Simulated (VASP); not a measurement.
# Sc3InN (Pm-3m) in VASP: further runs

The runs below take Sc3InN through single point, relaxation of cell and atoms, with PBE+D3(BJ).

All numbers are computed with VASP 6.6.1; they aren't measurements. Logs are shortened: lines on timing, memory, paths and dates and some standing lists are left out, and cuts for length are marked.

### 1 The structure

The structure is cubic, space group Pm-3m (No. 221). Conventional cell: a = 4.470 Å, b = 4.470 Å, c = 4.470 Å, α = 90.00°, β = 90.00°, γ = 90.00°. Sc (site symmetry 4/mmm) has 2 N at 2.23 Å as nearest neighbours. In (site symmetry m-3m) has 12 Sc at 3.16 Å as nearest neighbours. Around N (site symmetry m-3m) lie 6 Sc at 2.23 Å.

### 2 Single point, PBE+D3(BJ) (relaxed again under DFT PBE+D3(BJ), scalar-relativistic, plane waves, PAW)

Contents of INCAR:

```
SYSTEM = Sc3InN
PREC = Accurate
ENCUT = 520
EDIFF = 1E-7
ISMEAR = 0
SIGMA = 0.1
LREAL = .False.
LASPH = .True.
NELM = 100
ALGO = Fast
ISIF = 2
LWAVE = .False.
LCHARG = .True.
GGA = PE
IVDW = 12
LELF = .True.
LVHAR = .True.
NBANDS = 34
```

Contents of KPOINTS:

```
Automatic mesh
0
Gamma
  8 8 8
  0 0 0
```

Contents of POSCAR:

```
Sc3InN
1.0
    4.4184464043      0.0000000000      0.0000000000
    0.0000000000      4.4184464043      0.0000000000
    0.0000000000      0.0000000000      4.4184464043
Sc In N
3 1 1
Direct
    0.5000000000      0.5000000000      0.0000000000
    0.0000000000      0.5000000000      0.5000000000
    0.5000000000      0.0000000000      0.5000000000
    0.0000000000      0.0000000000      0.0000000000
    0.5000000000      0.5000000000      0.5000000000
```

Potentials or basis: VASP PAW PBE potentials, release 64 (Sc_sv, In_d, N).

On the command line:

```
$ cat potpaw_PBE.64/Sc_sv/POTCAR potpaw_PBE.64/In_d/POTCAR potpaw_PBE.64/N/POTCAR > POTCAR
$ mpirun -np 1 vasp_std > vasp.out
```

OUTCAR:

```text
SYSTEM = Sc3InN
   PREC = Accurate
   ENCUT = 520
   EDIFF = 1E-7
   ISMEAR = 0
   LREAL = .False.
   LASPH = .True.
   NELM = 100
   ISIF = 2
   GGA = PE
   IVDW = 12
 IVDW          = 12

 ion  position               nearest neighbor table
   1  0.500  0.500  0.000-   5 2.21   5 2.21   4 3.12   2 3.12   2 3.12   3 3.12   3 3.12   3 3.12
                             4 3.12   3 3.12   2 3.12   4 3.12   2 3.12   4 3.12
   2  0.000  0.500  0.500-   5 2.21   5 2.21   4 3.12   1 3.12   1 3.12   4 3.12   3 3.12   4 3.12
                             4 3.12   1 3.12   3 3.12   3 3.12   1 3.12   3 3.12
   3  0.500  0.000  0.500-   5 2.21   5 2.21   4 3.12   1 3.12   1 3.12   4 3.12   1 3.12   2 3.12
                             2 3.12   1 3.12   2 3.12   4 3.12   4 3.12   2 3.12
   4  0.000  0.000  0.000-   1 3.12   2 3.12   3 3.12   2 3.12   3 3.12   1 3.12   2 3.12   2 3.12
                             1 3.12   3 3.12   3 3.12   1 3.12
   5  0.500  0.500  0.500-   1 2.21   2 2.21   3 2.21   1 2.21   3 2.21   2 2.21

  LATTYP: Found a simple cubic cell.
 ALAT       =     4.4184464043

  Lattice vectors:

 A1 = (   4.4184464043,   0.0000000000,   0.0000000000)
 A2 = (   0.0000000000,   4.4184464043,   0.0000000000)
 A3 = (   0.0000000000,   0.0000000000,   4.4184464043)

Analysis of symmetry for initial positions (statically):
=====================================================================
 Subroutine PRICEL returns:
 Original cell was already a primitive cell.

 Routine SETGRP: Setting up the symmetry group for a
 simple cubic supercell.

 Subroutine GETGRP returns: Found 48 space group operations
 (whereof 48 operations were pure point group operations)
 out of a pool of 48 trial point group operations.

The static configuration has the point symmetry O_h .

Analysis of symmetry for dynamics (positions and initial velocities):
=====================================================================
 Subroutine PRICEL returns:
 Original cell was already a primitive cell.

 Routine SETGRP: Setting up the symmetry group for a
 simple cubic supercell.

 Subroutine GETGRP returns: Found 48 space group operations
 (whereof 48 operations were pure point group operations)
 out of a pool of 48 trial point group operations.

The dynamic configuration has the point symmetry O_h .

 Subroutine INISYM returns: Found 48 space group operations
 (whereof 48 operations are pure point group operations),
 and found     1 'primitive' translations

----------------------------------------------------------------------------------------

                                     Primitive cell

  volume of cell :      86.2599

  direct lattice vectors                    reciprocal lattice vectors
     4.418446404  0.000000000  0.000000000     0.226323895  0.000000000  0.000000000
     0.000000000  4.418446404  0.000000000     0.000000000  0.226323895  0.000000000
     0.000000000  0.000000000  4.418446404     0.000000000  0.000000000  0.226323895

  length of vectors
     4.418446404  4.418446404  4.418446404     0.226323895  0.226323895  0.226323895

  position of ions in fractional coordinates (direct lattice)
     0.500000000  0.500000000  0.000000000
     0.000000000  0.500000000  0.500000000
     0.500000000  0.000000000  0.500000000
     0.000000000  0.000000000  0.000000000
     0.500000000  0.500000000  0.500000000

  ion indices of the primitive-cell ions
   primitive index   ion index
                 1           1
                 2           2
                 3           3
                 4           4
                 5           5

----------------------------------------------------------------------------------------

 KPOINTS: Automatic mesh

Automatic generation of k-mesh.
 Grid dimensions read from file:
 generate k-points for:    8    8    8

 Generating k-lattice:

  Cartesian coordinates                     Fractional coordinates (reciprocal lattice)
     0.028290487  0.000000000  0.000000000     0.125000000  0.000000000  0.000000000
     0.000000000  0.028290487  0.000000000     0.000000000  0.125000000  0.000000000
     0.000000000  0.000000000  0.028290487     0.000000000  0.000000000  0.125000000

  Length of vectors
     0.028290487  0.028290487  0.028290487

  Shift w.r.t. Gamma in fractional coordinates (k-lattice)
     0.000000000  0.000000000  0.000000000

 Subroutine IBZKPT returns following result:
 ===========================================

 Found     35 irreducible k-points:

 Following reciprocal coordinates:
            Coordinates               Weight
  0.000000  0.000000  0.000000      1.000000
  0.125000  0.000000  0.000000      6.000000
  0.250000  0.000000  0.000000      6.000000
  0.375000  0.000000  0.000000      6.000000
  0.500000  0.000000  0.000000      3.000000
  0.125000  0.125000  0.000000     12.000000
[... 16 lines left out ...]
  0.375000  0.375000  0.125000     24.000000
  0.500000  0.375000  0.125000     24.000000
 [... further k-points ...]
   k-points           NKPTS =     35   k-points in BZ     NKDIM =     35   number of bands    NBANDS=     34
   number of dos      NEDOS =    301   number of ions     NIONS =      5
   total plane-waves  NPLWV =  46656
   dimension x,y,z NGX =    36 NGY =   36 NGZ =   36
   dimension x,y,z NGXF=    72 NGYF=   72 NGZF=   72
   ions per type =               3   1   1
   NGX,Y,Z   is equivalent  to a cutoff of  13.55, 13.55, 13.55 a.u.
   NGXF,Y,Z  is equivalent  to a cutoff of  27.09, 27.09, 27.09 a.u.
 SYSTEM =  Sc3InN
   PREC   = accura    normal or accurate (medium, high low for compatibility)
   ISTART =      0    job   : 0-new  1-cont  2-samecut
   ICHARG =      2    charge: 1-file 2-atom 10-const
   ISPIN  =      1    spin polarized calculation?
   LNONCOLLINEAR =      F non collinear calculations
   LSORBIT =      F    spin-orbit coupling
   LASPH  =      T    aspherical Exc in radial PAW
   ENCUT  =  520.0 eV  38.22 Ry    6.18 a.u.   8.22  8.22  8.22*2*pi/ulx,y,z
   NELM   =    100;   NELMIN=  2; NELMDL= -5     # of ELM steps
   EDIFF  = 0.1E-06   stopping-criterion for ELM
   LREAL  =      F    real-space projection
   EDIFFG = 0.1E-05   stopping-criterion for IOM
   NSW    =      0    number of steps for IOM
   IBRION =     -1    ionic relax: 0-MD 1-quasi-New 2-CG
   NFREE  =      0    steps in history (QN), initial steepest desc. (CG)
   ISIF   =      2    stress and relaxation
   ISYM   =      2    0-nonsym 1-usesym 2-fastsym
   POTIM  = 0.5000    time-step for ionic-motion
   TEBEG  =    0.0;   TEEND  =   0.0 temperature during run
   PSTRESS=    0.0 pullay stress
   NELECT =      51.0000    total number of electrons
   NUPDOWN=      -1.0000    fix difference up-down
   EMIN   =  10.00;   EMAX   =-10.00  energy-range for DOS
   EFERMI =   0.00;   METHOD = LEGACY
   ISMEAR =     0;   SIGMA  =   0.10  broadening in eV -4-tet -1-fermi 0-gaus
   EFERMI_NEDOS =   21; number of points for ismear=-14 and -15
   IALGO  =     68    algorithm
   IMIX   =      4    mixing-type and parameters
     AMIX     =   0.40;   BMIX     =  1.00
     AMIX_MAG =   1.60;   BMIX_MAG =  1.00
  volume/ion in A,a.u.               =      17.25       116.42
  Fermi-wavevector in a.u.,A,eV,Ry     =   1.374027  2.596535 25.687126  1.887950
  Thomas-Fermi vector in A             =   2.499491
   LORBIT       =      0    0 simple, 1 ext, 2 COOP (PROOUT), +10 PAW based schemes
   GGA     = PE    functional components
   LHFCALC =     F    Hartree Fock is set to
   AEXX    =    0.0000 exact exchange contribution
   IVDW    =    12    specifies the selected vdW correction
   LEPSILON=     F    determine dielectric tensor
   LRPA    =     F    only Hartree local field effects (RPA)
 non-spin polarized calculation
 RMM-DIIS sequential band-by-band and
 Gauss-broadening in eV      SIGMA  =   0.10
  energy-cutoff  :      520.00
  volume of cell :       86.26
 maximum number of plane-waves:      2360
 NGX is ok and might be reduce to    36
   NGX = 17   NGY = 17   NGZ = 17

 number of electron      50.9999984 magnetization

 Free energy of the ion-electron system (eV)
  ---------------------------------------------------
  ext. energy  EPLUGINS =         0.00000000
  ---------------------------------------------------
  free energy    TOTEN  =       -35.22150661 eV

  energy without entropy =      -35.20902093  energy(sigma->0) =      -35.21526377

 E-fermi :   6.6759     XC(G=0): -11.0591

 val. band max:        6.6573521462   @ k =   0.3750   0.0000   0.0000
 cond. band min:       6.6916192073   @ k =   0.2500   0.2500   0.0000
 fundamental gap:      0.0342670612
 Fermi energy:         6.6759076150

 k-point     1 :       0.0000    0.0000    0.0000
  band No.  band energies     occupation
      1     -42.8429      2.00000
      2     -42.7320      2.00000
      3     -42.7320      2.00000
      4     -21.6911      2.00000
      5     -21.6911      2.00000
      6     -21.6911      2.00000
[... 26 lines left out ...]
     33       8.9930      0.00000
     34       9.7845      0.00000

 k-point     2 :       0.1250    0.0000    0.0000
  band No.  band energies     occupation
      1     -42.8391      2.00000
      2     -42.7356      2.00000
      3     -42.7319      2.00000
      4     -21.6816      2.00000
      5     -21.6816      2.00000
      6     -21.6788      2.00000
[... 26 lines left out ...]
     33       9.3345      0.00000
     34       9.9252      0.00000

 k-point     3 :       0.2500    0.0000    0.0000
  band No.  band energies     occupation
      1     -42.8286      2.00000
      2     -42.7459      2.00000
      3     -42.7318      2.00000
      4     -21.6561      2.00000
      5     -21.6561      2.00000
      6     -21.6422      2.00000
[... 26 lines left out ...]
     33       9.8612      0.00000
     34       9.9658      0.00000
[... 704 lines left out ...]
 k-point    23 :       0.3750    0.3750    0.1250
  band No.  band energies     occupation
      1     -42.7898      2.00000
      2     -42.7628      2.00000
      3     -42.7524      2.00000
      4     -21.7591      2.00000
      5     -21.6328      2.00000
      6     -21.5457      2.00000
[... 26 lines left out ...]
     33       9.3929      0.00000
     34      10.0022      0.00000

 k-point    24 :       0.5000    0.3750    0.1250
  band No.  band energies     occupation
      1     -42.7814      2.00000
      2     -42.7681      2.00000
      3     -42.7552      2.00000
      4     -21.7678      2.00000
      5     -21.6496      2.00000
      6     -21.5477      2.00000
[... 26 lines left out ...]
     33       9.4958      0.00000
     34      10.0310      0.00000

 [... further k-points ...]

------------------------ aborting loop because EDIFF is reached ----------------------------------------

 Edisp (eV)   -2.04017

 E8    (eV) :    -0.9622

  FORCE on cell =-STRESS in cart. coord.  units (eV):
  Direction    XX          YY          ZZ          XY          YZ          ZX
  --------------------------------------------------------------------------------------
  -------------------------------------------------------------------------------------
  Total       0.17048     0.17048     0.17048    -0.00000    -0.00000    -0.00000
  in kB       3.16644     3.16644     3.16644    -0.00000    -0.00000    -0.00000
  external pressure =        3.17 kB  Pullay stress =        0.00 kB

 VOLUME and BASIS-vectors are now :
 -----------------------------------------------------------------------------
  energy-cutoff  :      520.00
  volume of cell :       86.26
      direct lattice vectors                 reciprocal lattice vectors
     4.418446404  0.000000000  0.000000000     0.226323895  0.000000000  0.000000000
     0.000000000  4.418446404  0.000000000     0.000000000  0.226323895  0.000000000
     0.000000000  0.000000000  4.418446404     0.000000000  0.000000000  0.226323895

 POSITION                                       TOTAL-FORCE (eV/Angst)
 -----------------------------------------------------------------------------------
      2.20922      2.20922      0.00000         0.000000      0.000000      0.000000
      0.00000      2.20922      2.20922         0.000000      0.000000      0.000000
      2.20922      0.00000      2.20922         0.000000      0.000000      0.000000
      0.00000      0.00000      0.00000         0.000000      0.000000      0.000000
      2.20922      2.20922      2.20922         0.000000      0.000000      0.000000
 -----------------------------------------------------------------------------------
    total drift:                                0.000000      0.000000      0.000000

  FREE ENERGIE OF THE ION-ELECTRON SYSTEM (eV)
  ---------------------------------------------------
  free  energy   TOTEN  =       -37.2616752478 eV

  energy  without entropy=      -37.2491895672  energy(sigma->0) =      -37.25543241
```

It took 98 s on 1 thread of Intel Xeon 6975P-C (Granite Rapids), shared host; peak memory 0.28 GiB.

What came out:

```
Free energy                : -37.2617 eV
Pressure                   : 0.3 GPa
Band gap on the k mesh     : none (metal or under the smearing width)
Dispersion energy per atom : -0.408 eV
```

Levels at points of the mesh, in eV from the Fermi level:
```csv
k point,band 21,band 22,band 23,band 24,band 25,band 26,band 27,band 28,band 29,band 30
"(0.00, 0.00, 0.00)",-3.08,-3.08,-0.94,-0.94,-0.60,-0.60,-0.60,1.47,1.47,1.47
"(0.50, 0.00, 0.00)",-3.64,-3.39,-3.39,-1.11,-1.11,-0.27,0.24,1.23,1.67,2.20
"(0.50, 0.50, 0.00)",-5.30,-3.79,-2.30,-2.30,-1.20,0.94,0.94,1.02,1.02,1.63
"(0.50, 0.50, 0.50)",-5.39,-5.39,-1.47,-1.47,-1.47,0.66,0.66,0.66,1.21,1.21
```

Caveat: pairwise dispersion overbinds metals, which lowers pressure and volume.

(Part 1 of 2 ends here.)
